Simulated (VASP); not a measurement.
# SnS2 (Berndtite-2T) (P-3m1) in VASP: a series of runs, part 2 of 2

VASP 6.6.1. The steps go on from the part before.

## (3) Single point, PBE

Input file INCAR:

```
SYSTEM = SnS2
PREC = Accurate
ENCUT = 520
EDIFF = 1E-7
ISMEAR = -1
SIGMA = 0.05
LREAL = .FALSE.
LASPH = .TRUE.
NELM = 100
ALGO = Normal
ISIF = 2
LWAVE = .FALSE.
LCHARG = .TRUE.
GGA = PE
LELF = .TRUE.
LVHAR = .TRUE.
NBANDS = 20
```

Input file KPOINTS:

```
regular mesh
0
G
  8 8 5
  0 0 0
```

Input file POSCAR:

```
SnS2
1.0
    3.6390000000      0.0000000000      0.0000000000
   -1.8195000000      3.1514664444      0.0000000000
    0.0000000000      0.0000000000      5.8680000000
Sn S
1 2
Direct
    0.0000000000      0.0000000000      0.0000000000
    0.6666666667      0.3333333333      0.7500000000
    0.3333333333      0.6666666667      0.2500000000
```

Potentials or basis: VASP PAW PBE potentials, release 64 (Sn_d, S).

The run is started by

```console
$ cat potpaw_PBE.64/Sn_d/POTCAR potpaw_PBE.64/S/POTCAR > POTCAR
$ mpirun -np 1 vasp_std > vasp.out
```

OUTCAR:

```text
SYSTEM = SnS2
   PREC = Accurate
   ENCUT = 520
   EDIFF = 1E-7
   ISMEAR = -1
   LREAL = .FALSE.
   LASPH = .TRUE.
   NELM = 100
   ISIF = 2
   GGA = PE

 ion  position               nearest neighbor table
   1  0.000  0.000  0.000-   2 2.56   3 2.56   2 2.56   3 2.56   2 2.56   3 2.56
   2  0.667  0.333  0.750-   1 2.56   1 2.56   1 2.56
   3  0.333  0.667  0.250-   1 2.56   1 2.56   1 2.56

  LATTYP: Found a hexagonal cell.
 ALAT       =     3.6390000000
 C/A-ratio  =     1.6125309151

  Lattice vectors:

 A1 = (   3.6390000000,   0.0000000000,   0.0000000000)
 A2 = (  -1.8195000000,   3.1514664444,   0.0000000000)
 A3 = (   0.0000000000,   0.0000000000,   5.8680000000)

Analysis of symmetry for initial positions (statically):
=====================================================================
 Subroutine PRICEL returns:
 Original cell was already a primitive cell.

 Routine SETGRP: Setting up the symmetry group for a
 hexagonal supercell.

 Subroutine GETGRP returns: Found 12 space group operations
 (whereof 12 operations were pure point group operations)
 out of a pool of 24 trial point group operations.

The static configuration has the point symmetry D_3d.

Analysis of symmetry for dynamics (positions and initial velocities):
=====================================================================
 Subroutine PRICEL returns:
 Original cell was already a primitive cell.

 Routine SETGRP: Setting up the symmetry group for a
 hexagonal supercell.

 Subroutine GETGRP returns: Found 12 space group operations
 (whereof 12 operations were pure point group operations)
 out of a pool of 24 trial point group operations.

The dynamic configuration has the point symmetry D_3d.

 Subroutine INISYM returns: Found 12 space group operations
 (whereof 12 operations are pure point group operations),
 and found     1 'primitive' translations

----------------------------------------------------------------------------------------

                                     Primitive cell
[... 127 lines left out ...]
     AMIX     =   0.40;   BMIX     =  1.00
     AMIX_MAG =   1.60;   BMIX_MAG =  1.00
  volume/ion in A,a.u.               =      22.43       151.38
  Fermi-wavevector in a.u.,A,eV,Ry     =   1.192352  2.253218 19.343434  1.421702
  Thomas-Fermi vector in A             =   2.328392
   LORBIT       =      0    0 simple, 1 ext, 2 COOP (PROOUT), +10 PAW based schemes
   GGA     = PE    functional components
   LHFCALC =     F    Hartree Fock is set to
   AEXX    =    0.0000 exact exchange contribution
   IVDW    =     0    specifies the selected vdW correction
   LEPSILON=     F    determine dielectric tensor
   LRPA    =     F    only Hartree local field effects (RPA)
 non-spin polarized calculation
  energy-cutoff  :      520.00
  volume of cell :       67.30
 maximum number of plane-waves:      1840
 NGX is ok and might be reduce to    28
   NGX = 13   NGY = 13   NGZ = 21

 number of electron      26.0000007 magnetization

 Free energy of the ion-electron system (eV)
  ---------------------------------------------------
  ext. energy  EPLUGINS =         0.00000000
  ---------------------------------------------------
  free energy    TOTEN  =       -13.13867445 eV

  energy without entropy =      -13.13867441  energy(sigma->0) =      -13.13867443

 E-fermi :   5.5427     XC(G=0):  -9.6607

 val. band max:        4.7950917451   @ k =   0.0000   0.0000   0.0000
 cond. band min:       6.2707722016   @ k =   0.5000   0.0000   0.4000
 fundamental gap:      1.4756804565
 Fermi energy:         5.5426574011

 k-point     1 :       0.0000    0.0000    0.0000
  band No.  band energies     occupation
      1     -16.1446      2.00000
      2     -16.1446      2.00000
      3     -16.1001      2.00000
      4     -16.0717      2.00000
      5     -16.0717      2.00000
      6      -9.0627      2.00000
[... 909 lines left out ...]
     19      13.8797      0.00000
     20      14.9642      0.00000

------------------------ aborting loop because EDIFF is reached ----------------------------------------

  FORCE on cell =-STRESS in cart. coord.  units (eV):
  Direction    XX          YY          ZZ          XY          YZ          ZX
  --------------------------------------------------------------------------------------
  -------------------------------------------------------------------------------------
  Total        1.7943597      1.7943597      1.6498616      0.0000000      0.0000000      0.0000000
  in kB       42.7203942     42.7203942     39.2801612      0.0000000      0.0000000      0.0000000
  external PRESSURE =      41.5736498 kB  Pullay stress =       0.0000000 kB

 VOLUME and BASIS-vectors are now :
 -----------------------------------------------------------------------------
  energy-cutoff  :      520.00
  volume of cell :       67.30
      direct lattice vectors                 reciprocal lattice vectors
     3.639000000  0.000000000  0.000000000     0.274800769  0.158656298  0.000000000
    -1.819500000  3.151466444  0.000000000     0.000000000  0.317312596  0.000000000
     0.000000000  0.000000000  5.868000000     0.000000000  0.000000000  0.170415815

 POSITION                                       TOTAL-FORCE (eV/Angst)
 -----------------------------------------------------------------------------------
      0.00000      0.00000      0.00000         0.000000      0.000000      0.000000
      1.81950      1.05049      4.40100        -0.000000      0.000000     -0.240789
     -0.00000      2.10098      1.46700         0.000000     -0.000000      0.240789
 -----------------------------------------------------------------------------------
    total drift:                               -0.000000     -0.000000     -0.000000

  FREE ENERGIE OF THE ION-ELECTRON SYSTEM (eV)
  ---------------------------------------------------
  free  energy   TOTEN  =       -13.1386744521 eV

  energy  without entropy=      -13.1386744117  energy(sigma->0) =      -13.13867443
```

OSZICAR:

```text
N       E                     dE             d eps       ncg     rms          rms(c)
DAV:   1     0.214005885917E+03    0.21401E+03   -0.12356E+04  1632   0.156E+03
DAV:   2     0.118689626729E+02   -0.20214E+03   -0.19398E+03  1684   0.415E+02
DAV:   3    -0.126679578606E+02   -0.24537E+02   -0.23917E+02  1912   0.119E+02
DAV:   4    -0.136198441341E+02   -0.95189E+00   -0.94992E+00  2004   0.248E+01
DAV:   5    -0.136459479465E+02   -0.26104E-01   -0.26102E-01  2280   0.411E+00    0.892E+00
DAV:   6    -0.131653547533E+02    0.48059E+00   -0.95633E-01  2440   0.107E+01    0.640E+00
DAV:   7    -0.131391985526E+02    0.26156E-01   -0.29923E-01  2020   0.344E+00    0.207E+00
DAV:   8    -0.131382459610E+02    0.95259E-03   -0.28945E-02  2208   0.168E+00    0.660E-01
DAV:   9    -0.131386321055E+02   -0.38614E-03   -0.27798E-03  1892   0.401E-01    0.170E-01
DAV:  10    -0.131386209862E+02    0.11119E-04   -0.36795E-04  2168   0.136E-01    0.758E-02
DAV:  11    -0.131386719153E+02   -0.50929E-04   -0.72672E-05  1812   0.514E-02    0.204E-02
DAV:  12    -0.131386725363E+02   -0.62091E-06   -0.34743E-06  2132   0.128E-02    0.147E-02
DAV:  13    -0.131386744410E+02   -0.19048E-05   -0.36570E-06  1792   0.138E-02    0.458E-03
DAV:  14    -0.131386744521E+02   -0.11117E-07   -0.79600E-08  1632   0.207E-03
   1 F= -.13138674E+02 E0= -.13138674E+02  d E =-.404426E-07
```

Wall time 35 s (1 thread of Intel Xeon Platinum 8488C (Sapphire Rapids), shared host); peak memory 0.2 GiB.

Results:

| Property | Result |
| --- | --- |
| Free energy | -13.1387 eV |
| Pressure | 4.2 GPa |
| Largest force | 0.241 eV/Å |
| Band gap on the k mesh | 1.48 eV, indirect (least direct gap 1.95 eV) |

Forces on the atoms (eV/Å):
```
Sn   0.000  0.000  0.000
S    0.000  0.000 -0.241
S    0.000  0.000  0.241
```

Stress tensor (GPa, compression positive):
```
4.27 0.00 0.00
0.00 4.27 0.00
0.00 0.00 3.93
```

Caveat: spin-orbit coupling is left out, which moves the levels of the heavy elements; an odd mesh through Γ misses points on the zone boundary, where band edges often lie; this functional lacks dispersion, which binds the layers, so the pressure and a relaxed spacing across them are unreliable.

## (4) Single point, PBE (atoms moved at random, drawn with an rms of 0.05 Å)

Input file INCAR:

```
  ALGO = Normal
  EDIFF = 1E-7
  ENCUT = 520
  GGA = PE
  ISIF = 2
  ISMEAR = -1
  LASPH = True
  LCHARG = False
  LREAL = False
  LWAVE = False
  NBANDS = 20
  NELM = 100
  PREC = Accurate
  SIGMA = 0.05
```

Input file KPOINTS:

```
k-points
0
Gamma
  8 8 5
```

Input file POSCAR:

```
SnS2
1.0
    3.6390000000      0.0000000000      0.0000000000
   -1.8195000000      3.1514664444      0.0000000000
    0.0000000000      0.0000000000      5.8680000000
Sn S
1 2
Direct
   -0.0098440000     -0.0114760000      0.0045100000
    0.6603150000      0.3325520000      0.7489740000
    0.3361340000      0.6677450000      0.2445990000
```

Potentials or basis: VASP PAW PBE potentials, release 64 (Sn_d, S).

The run is started by

```console
$ cat potpaw_PBE.64/Sn_d/POTCAR potpaw_PBE.64/S/POTCAR > POTCAR
$ mpirun -np 1 vasp_std > vasp.out
```

OUTCAR:

```text
EDIFF = 1E-7
   ENCUT = 520
   GGA = PE
   ISIF = 2
   ISMEAR = -1
   LASPH = True
   LREAL = False
   NELM = 100
   PREC = Accurate

 ion  position               nearest neighbor table
   1  0.990  0.989  0.005-   3 2.50   3 2.53   2 2.55   3 2.56   2 2.59   2 2.60
   2  0.660  0.333  0.749-   1 2.55   1 2.59   1 2.60
   3  0.336  0.668  0.245-   1 2.50   1 2.53   1 2.56

  LATTYP: Found a hexagonal cell.
 ALAT       =     3.6390000000
 C/A-ratio  =     1.6125309151

  Lattice vectors:

 A1 = (   3.6390000000,   0.0000000000,   0.0000000000)
 A2 = (  -1.8195000000,   3.1514664444,   0.0000000000)
 A3 = (   0.0000000000,   0.0000000000,   5.8680000000)

Analysis of symmetry for initial positions (statically):
=====================================================================
 Subroutine PRICEL returns:
 Original cell was already a primitive cell.

 Routine SETGRP: Setting up the symmetry group for a
 hexagonal supercell.

 Subroutine GETGRP returns: Found  1 space group operations
 (whereof  1 operations were pure point group operations)
 out of a pool of 24 trial point group operations.

The static configuration has the point symmetry C_1 .

[... 186 lines left out ...]
  energy without entropy =      -13.10496957  energy(sigma->0) =      -13.10496959

 E-fermi :   5.5544     XC(G=0):  -9.6484

 val. band max:        4.8035570488   @ k =   0.0000   0.0000   0.0000
 cond. band min:       6.2696422555   @ k =   0.5000   0.5000   0.4000
 fundamental gap:      1.4660852067
 Fermi energy:         5.5543940547

 k-point     1 :       0.0000    0.0000    0.0000
  band No.  band energies     occupation
      1     -16.1601      2.00000
      2     -16.1580      2.00000
      3     -16.1135      2.00000
      4     -16.0841      2.00000
      5     -16.0837      2.00000
      6      -9.1344      2.00000
[... 909 lines left out ...]
     19      13.9014      0.00000
     20      14.5674      0.00000

 [... further k-points ...]

------------------------ aborting loop because EDIFF is reached ----------------------------------------

  FORCE on cell =-STRESS in cart. coord.  units (eV):
  Direction    XX          YY          ZZ          XY          YZ          ZX
  --------------------------------------------------------------------------------------
  -------------------------------------------------------------------------------------
  Total        2.1052434      2.0038573      2.0550085      0.0490061     -0.0733987     -0.2284786
  in kB       50.1219607     47.7081437     48.9259594      1.1667456     -1.7474871     -5.4396546
  external PRESSURE =      48.9186879 kB  Pullay stress =       0.0000000 kB

 VOLUME and BASIS-vectors are now :
 -----------------------------------------------------------------------------
  energy-cutoff  :      520.00
  volume of cell :       67.30
      direct lattice vectors                 reciprocal lattice vectors
     3.639000000  0.000000000  0.000000000     0.274800769  0.158656298  0.000000000
    -1.819500000  3.151466444  0.000000000     0.000000000  0.317312596  0.000000000
     0.000000000  0.000000000  5.868000000     0.000000000  0.000000000  0.170415815

 POSITION                                       TOTAL-FORCE (eV/Angst)
 -----------------------------------------------------------------------------------
      1.80456      3.11530      0.02646         0.092242      0.267801     -0.839567
      1.79781      1.04803      4.39498         0.045337     -0.102447      0.006873
      0.00823      2.10438      1.43531        -0.137579     -0.165354      0.832694
 -----------------------------------------------------------------------------------
    total drift:                               -0.000111     -0.000205      0.000208

  FREE ENERGIE OF THE ION-ELECTRON SYSTEM (eV)
  ---------------------------------------------------
  free  energy   TOTEN  =       -13.1049696033 eV

  energy  without entropy=      -13.1049695673  energy(sigma->0) =      -13.10496959
```

OSZICAR:

```text
N       E                     dE             d eps       ncg     rms          rms(c)
DAV:   1     0.214686789170E+03    0.21469E+03   -0.12417E+04  6644   0.156E+03
DAV:   2     0.121598066550E+02   -0.20253E+03   -0.19442E+03  6876   0.407E+02
DAV:   3    -0.126530814124E+02   -0.24813E+02   -0.24315E+02  7880   0.120E+02
DAV:   4    -0.135978724603E+02   -0.94479E+00   -0.94259E+00  7940   0.245E+01
DAV:   5    -0.136248758289E+02   -0.27003E-01   -0.27000E-01  9384   0.421E+00    0.903E+00
DAV:   6    -0.131338848049E+02    0.49099E+00   -0.97156E-01 10004   0.108E+01    0.646E+00
DAV:   7    -0.131057284502E+02    0.28156E-01   -0.31240E-01  8032   0.356E+00    0.210E+00
DAV:   8    -0.131045508541E+02    0.11776E-02   -0.30779E-02  9016   0.174E+00    0.664E-01
DAV:   9    -0.131049258633E+02   -0.37501E-03   -0.29476E-03  7676   0.411E-01    0.173E-01
DAV:  10    -0.131049163782E+02    0.94851E-05   -0.39856E-04  8728   0.143E-01    0.758E-02
DAV:  11    -0.131049607193E+02   -0.44341E-04   -0.60804E-05  7452   0.466E-02    0.144E-02
DAV:  12    -0.131049673352E+02   -0.66159E-05   -0.64877E-06  8152   0.169E-02    0.141E-02
DAV:  13    -0.131049695755E+02   -0.22403E-05   -0.32942E-06  7312   0.129E-02    0.491E-03
DAV:  14    -0.131049696033E+02   -0.27755E-07   -0.16872E-07  7276   0.285E-03
   1 F= -.13104970E+02 E0= -.13104970E+02  d E =-.359617E-07
```

It took 2.4 min on 1 thread of Intel Xeon Platinum 8488C (Sapphire Rapids), shared host; peak memory 0.32 GiB.

Results:

```
Free energy            : -13.1050 eV
Pressure               : 4.9 GPa
Largest force          : 0.886 eV/Å
Band gap on the k mesh : 1.47 eV, indirect (least direct gap 1.94 eV)
```

Forces on the atoms (eV/Å):
```
Sn   0.092  0.268 -0.840
S    0.045 -0.102  0.007
S   -0.138 -0.165  0.833
```

Stress tensor (GPa, compression positive):
```
 5.01  0.12 -0.54
 0.12  4.77 -0.17
-0.54 -0.17  4.89
```

Levels at points of the mesh, in eV from the valence-band top:
| k point | band 9 | band 10 | band 11 | band 12 | band 13 | band 14 | band 15 | band 16 | band 17 | band 18 |
| --- | --- | --- | --- | --- | --- | --- | --- | --- | --- | --- |
| (0.00, 0.00, 0.00) | -0.87 | -0.72 | -0.34 | -0.25 | 0.00 | 2.00 | 3.64 | 5.37 | 5.49 | 8.96 |
| (0.50, 0.00, 0.00) | -4.41 | -2.79 | -2.63 | -0.96 | -0.29 | 1.72 | 4.50 | 5.93 | 6.22 | 7.81 |
| (0.00, 0.50, 0.00) | -4.44 | -2.75 | -2.65 | -1.03 | -0.29 | 1.72 | 4.47 | 6.02 | 6.21 | 7.72 |
| (0.50, 0.50, 0.00) | -4.43 | -2.73 | -2.65 | -1.06 | -0.30 | 1.72 | 4.49 | 6.02 | 6.23 | 7.68 |

Caveat: spin-orbit coupling is left out, which moves the levels of the heavy elements; an odd mesh through Γ misses points on the zone boundary, where band edges often lie.

## (5) Summary

| level | cell | ladder | gap on the mesh (eV) | pressure (GPa) | largest force (eV/Å) |
| --- | --- | --- | --- | --- | --- |
| PBEsol | as given | free | 1.39 | 1.1 | 0.10 |
| PBE | as given | - | 1.48 | 4.2 | 0.24 |
| PBE | atoms moved at random, drawn with an rms of 0.05 Å | - | 1.47 | 4.9 | 0.89 |

Alike in all rows: task single point; potentials or basis VASP PAW PBE potentials, release 64 (Sn_d, S); no spin polarisation; k mesh 8 × 8 × 5; cutoff (eV) 520; smearing fermi-dirac 0.05 eV.

Caveats: spin-orbit coupling is left out, which moves the levels of the heavy elements; an odd mesh through Γ misses points on the zone boundary, where band edges often lie; this functional lacks dispersion, which binds the layers, so the pressure and a relaxed spacing across them are unreliable (some runs); the PAW data sets were made with another functional, which shifts forces and pressure a little (some runs).

Total energies depend on the potentials used, so only differences within one code and one set of settings carry meaning.
